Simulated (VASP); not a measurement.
Crystal: InTe.

```
CELL_PARAMETERS angstrom
0.00000 3.08000 3.08000
3.08000 0.00000 3.08000
3.08000 3.08000 0.00000
ATOMIC_POSITIONS crystal
In 0.00000 0.00000 0.00000
Te 0.50000 0.50000 0.50000
```

* Program: VASP 6.6.1
* Task: relaxation of cell and atoms
* Functional: PBE
* Potentials or basis: VASP PAW PBE potentials, release 64 (In_d, Te)
* Cutoff: 520 eV
* k mesh: 8 × 8 × 8
* Occupations: gaussian, width 0.1 eV
* Spin: no spin polarisation

At the start: pressure 3.0 GPa; volume 29.22 Å³/atom.

Problem. How do energy, volume and symmetry change on relaxing?

Solution. Over 3 steps the energy falls by 17.2 meV/atom and the volume is 31.17 Å³/atom (+6.7 %); space group Fm-3m (No. 225, to 0.05 Å).

The path:
| step | energy change (eV) | largest force (eV/Å) | pressure (GPa) | volume (Å³) |
| --- | --- | --- | --- | --- |
| 1 | 0.0000 | 0.0000 | 3.00 | 58.44 |
| 2 | -0.0330 | 0.0000 | -0.51 | 63.19 |
| 3 | -0.0344 | 0.0000 | 0.01 | 62.33 |

Final structure:
```
In Te
1.0
     0.00000    3.14701    3.14701
     3.14701    0.00000    3.14701
     3.14701    3.14701    0.00000
In Te
1 1
Direct
  0.00000 0.00000 0.00000
  0.50000 0.50000 0.50000
```

The PBE cell relaxation behind this (2 atoms in its input) took 25 s on one MPI rank of Intel Xeon Platinum 8488C (Sapphire Rapids). Command: `mpirun -np 1 vasp_std > vasp.out`. The host was shared, so the time is rough.
